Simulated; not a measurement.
# CdF$_{2}$ in the program, settings compared

Input:

```yaml
crystal:
  lattice:
    - [0.0, 2.697103, 2.697103]
    - [2.697103, 0.0, 2.697103]
    - [2.697103, 2.697103, 0.0]
  atoms:
    - { symbol: Cd, position: [0.0, 0.0, 0.0] }
    - { symbol: F, position: [0.25, 0.25, 0.25] }
    - { symbol: F, position: [0.75, 0.75, 0.75] }
  symmetry: { tolerance: 0.0003 }
kpoints:
  mp_grid: { grid: [6, 6, 6], shift: [0, 0, 0] }
magnetization:
  spin_polarized: false
scf:
  occupations: { method: gaussian, width: 0.0233 }
hamiltonian:
  pseudopotentials: { kind: paw }
  xc: pbe
basis:
  ecutwfc: 420
output:
  forces: true
  stress: true
  eigenvalues: true
```

Run with:

```bash
dft run input.yaml --threads 1 --pin off --max-ram 2560MiB --backend cpu --events-out ev --progress --plain --runs-dir out
```

Origin of the cell: a database entry, scaled a little.

Output of this run (shortened):

```
Pseudopotentials: kind: paw
Pseudopotential: Cd, paw, valence charge 20, recommended cutoff 420 eV (normal), Cd.paw
Pseudopotential: F, paw, valence charge 7, recommended cutoff 420 eV (normal), F.paw
Functional definition: PBE
  exchange = pbe_x(kappa = kappa, mu = beta*pi^2/3)
  correlation = pbe_c(beta = beta)
Crystal: 3 atoms, lattice volume = 39.239 Å³
Basis set: ecut = 420 eV, 749 PW (Γ), exchange–correlation on 54×54×54 points (8 copies of the dense FFT grid, shifted against one another)
Bands: 21, of which v1, the nominal top of the filled ones, is band 17 counted from 1 (16 counted from 0)
Symmetry: 48 space group operations
Space group: Fm-3m (ITA 225), of the structure as read, at distance tolerance 1.0e-3 Å
k-points: 16 of 216
[… 4 lines left out …]
Initial density: superposition of atomic densities (neutral atoms: chi_scale 0, normalization atom), corrected by the library's trained network
Functional: x = pbe(κ = 0.804, μ = 0.219515), c = pbe(β = 0.066725)
SCF iter   1: F=—  HF=-9872.139032 eV  Δρ=5.56e-4  dr2=1.91e-5
SCF iter   2: F=—  HF=-9872.140038 eV  Δρ=3.08e-4  dr2=1.60e-5
SCF iter   3: F=—  HF=-9872.140089 eV  Δρ=1.73e-4  dr2=1.43e-6
SCF iter   4: F=—  HF=-9872.140131 eV  Δρ=5.66e-5  dr2=4.33e-7
SCF iter   5: F=-9872.140133 eV  HF=-9872.140133 eV  Δρ=1.42e-5  dr2=5.34e-8
SCF iter   6: F=-9872.140133 eV  HF=-9872.140133 eV  Δρ=3.75e-6  dr2=2.78e-9
SCF 1 converged in 6 iterations: F = -9872.140133 eV  dr2 = 2.78e-9
SCF converged after 6 iterations
Free energy (F): -9872.140133 eV
Harris-Foulkes:  -9872.140133 eV  (|F-HF|=8.22e-10)
Internal energy: -9872.140133 eV  (E = F + TS)
E sigma→0 (E₀):  -9872.140133 eV
Fermi energy:    7.925652 eV
--- Per-component energies (eV) ---
  E_band       = -482.295336
  E_kinetic    = 918.797251
  E_local      = -4242.344132  (includes V_loc(G=0)·N_el)
  E_nonlocal   = 184.196506
  E_hartree    = 1879.953802
  E_xc         = -335.326648
  E_vxc        = -424.841682  (∫ρ·V_xc dr)
  E_paw        = -4487.929218  (= ΣΔE_a)
  E_vpaw       = -678.012686  (= ΣTr[D̂ρ^β])
  E_aug_tail   = 0.004131  (compensation charges beyond the density's cutoff)
  E_ewald      = -3789.491825
  E_smearing   = -0.000000  (= −TS)
  Σ components = -9872.140133   (vs F -9872.140133, Δ=0.00e0)
--- Forces (eV/Å), atoms counted from 1 ---
  atom   1  Cd    -0.000000     0.000000    -0.000000
  atom   2  F     -0.000000     0.000000    -0.000000
  atom   3  F      0.000000     0.000000     0.000000
  max |Σ_I F_I| component: 8.10e-18 eV/Å
--- Stress (GPa, compression-positive) ---
        5.048185      -0.000000      -0.000000
        0.000000       5.048185      -0.000000
        0.000000      -0.000000       5.048185
  P = ⅓ Tr σ = 5.0482 GPa (50.482 kbar)
```

The same input was run again with these changes:

1. `scf.occupations.method` gaussian → fermi_dirac; `scf.occupations.width` 0.0233 → 0.15
2. `scf.occupations.width` 0.0233 → default; `scf.occupations.method` gaussian → tetrahedron_uncorrected; `basis.xc_grid` default → 1
3. `kpoints.mp_grid.grid` [6, 6, 6] → [9, 9, 9]; `basis.ecutwfc` 420 → "800 eV"
4. `kpoints.mp_grid.grid` [6, 6, 6] → [6, 5, 7]; `scf.max_iter` default → 50

```tsv
run	end	SCF iterations	P (GPa)	max force component (eV/Å)	moment (μB)	ΔE(σ→0) (meV/atom)
base	converged	6	5.05	0.000	–	0
1	converged	6	5.05	0.000	–	0.00
2	converged	6	5.05	0.000	–	0.04
3	converged	6	5.03	0.000	–	-5.32
4	converged	6	5.05	0.000	–	0.01
```

Energies are compared only where functional, datasets, charge and starting cell are the same.

Run 4: the k mesh keeps only part of the crystal's symmetry.

Time of the base run: 1 s of wall time on 1 CPU thread(s) of a shared host, from the program's own first density.
